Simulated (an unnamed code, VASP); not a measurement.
This is a calculation of TePt for VASP 6.6.1.

Contents of run.py:

```python
from ase.calculators.vasp import Vasp
from ase.dft.bandgap import bandgap
from ase.io import read

atoms = read('TePt.cif')
calc = Vasp(
    directory='calc',
    xc='pbesol',
    pp='PBE',
    setups='minimal',
    prec='Accurate',
    encut=500,
    ediff=1e-06,
    ismear=0,
    sigma=0.05,
    lreal=False,
    lasph=True,
    nelm=80,
    algo='Normal',
    isif=2,
    lwave=False,
    lcharg=False,
    kpts=[8, 8, 8],
    gamma=True,
)
atoms.calc = calc

print('energy (eV):', atoms.get_potential_energy())
print('free energy (eV):', atoms.get_potential_energy(force_consistent=True))
print('forces (eV/A):')
print(atoms.get_forces())
print('stress (eV/A^3, Voigt):', atoms.get_stress())
print('Fermi level (eV):', calc.get_fermi_level())
gap, top, bottom = bandgap(calc)
print('band gap (eV):', gap, 'from (spin, k, band)', top, 'to', bottom)
```

Contents of TePt.cif:

```cif
data_TePt
_cell_length_a 7.04307031
_cell_length_b 7.04307031
_cell_length_c 7.04307031
_cell_angle_alpha 32.68155798
_cell_angle_beta 32.68155798
_cell_angle_gamma 32.68155798
_space_group_name_H-M_alt 'P1'
_space_group_name_Hall 'P 1'
_space_group_IT_number 1
loop_
_space_group_symop_operation_xyz
'x,y,z'
loop_
_atom_site_label
_atom_site_type_symbol
_atom_site_symmetry_multiplicity
_atom_site_Wyckoff_symbol
_atom_site_fract_x
_atom_site_fract_y
_atom_site_fract_z
_atom_site_occupancy
Pt1 Pt 1 a 0.1296666667 0.1296666667 0.1296666667 1
Pt2 Pt 1 a 0.8703333333 0.8703333333 0.8703333333 1
Te1 Te 1 a 0.4020000000 0.4020000000 0.4020000000 1
Te2 Te 1 a 0.5980000000 0.5980000000 0.5980000000 1
```

Potentials or basis: VASP PAW PBE potentials, release 64 (Pt, Te).

The run is started by

```sh
$ python run.py
```

Problem. Set up the same calculation for the unnamed code. Potentials there: unnamed-code PAW.

Solution. As run (the cutoff follows the program's own potentials):

File input.yaml:

```yaml
crystal:
  lattice:
    - [1.9815661262, 1.1440577364, 6.6610334788]
    - [-1.9815661262, 1.1440577364, 6.6610334788]
    - [0.0, -2.2881154728, 6.6610334788]
  atoms:
    - { symbol: Pt, position: [0.1296666667, 0.1296666667, 0.1296666667] }
    - { symbol: Pt, position: [0.8703333333, 0.8703333333, 0.8703333333] }
    - { symbol: Te, position: [0.402, 0.402, 0.402] }
    - { symbol: Te, position: [0.598, 0.598, 0.598] }
hamiltonian:
  xc: pbesol
  pseudopotentials: { kind: paw }
kpoints:
  mp_grid: { grid: [8, 8, 8] }
scf:
  occupations: { method: gaussian, width: 0.05 }
output:
  forces: true
  stress: true
  eigenvalues: true
```

Potentials or basis: unnamed-code PAW.

Command:

```bash
$ dft run input.yaml --threads 2 --pin off --max-ram 5632MiB --backend cpu --events-out ev --progress --plain --runs-dir out
```

Both were run:

|  | VASP | unnamed code | unnamed code less VASP |
| --- | --- | --- | --- |
| gap on the k mesh at the Fermi level (eV) | none | none | - |
| pressure (GPa) | -0.5 | -0.4 | +0.12 |
| largest component of the traceless stress (GPa) | 0.20 | 0.26 | +0.068 |
| rms of the force components (eV/Å) | 0.082 | 0.082 | +0.0004 |

A gap of «none» marks a metal or a gap that the smearing closes. The two sets of potentials don't hold the same shells in valence.

Caveats: the PAW data sets were made with another functional, which shifts forces and pressure a little (VASP); the PAW data sets come from PBE, with cores solved anew for the run's functional, which leaves a small shift of forces and pressure (unnamed code). Spin-orbit coupling is left out, which matters for the levels of Pt, Te.

Time and hardware:

- unnamed code: 3.5 s of wall time on 2 threads of an Intel Xeon 6975P-C (Granite Rapids), started by `dft run input.yaml --threads 2 --pin off --max-ram 5632MiB --backend cpu --events-out ev --progress --plain --runs-dir out`.

Each run was timed once on a host shared with other jobs, which can slow it. A run may also have computed things that aren't shown. The unnamed code was a development build.
